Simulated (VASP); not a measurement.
Crystal: CuCl.

```
Cu Cl
1.0
     3.91000    0.00000    0.00000
    -1.95500    3.38616    0.00000
     0.00000    0.00000    6.42000
Cu Cl
2 2
Direct
  0.66667 0.33333 0.50000
  0.33333 0.66667 0.00000
  0.66667 0.33333 0.88500
  0.33333 0.66667 0.38500
```

Program: VASP 6.6.1. Alike in all runs: task band structure; potentials or basis VASP PAW PBE potentials, release 64 (Cu, Cl); no spin polarisation; cell as given; k mesh 6 × 6 × 4; cutoff (eV) 520; smearing gaussian 0.02 eV.

Question: Order these runs on this cell by their band gap on the k mesh, lowest first.
A. level HSE03
B. level PBE0; exchange at q = 0 truncated
C. level HSE06; screening parameter 0.2 1/A

Answer: A (2.01 eV), C (2.28 eV), B (2.98 eV).

Cost: 3 timed runs behind this (inputs of 4 atoms) took 44 to 47 min of wall time each, on 4 MPI ranks of Intel Xeon 6975P-C (Granite Rapids). The hosts were shared with other jobs, which can slow a run.
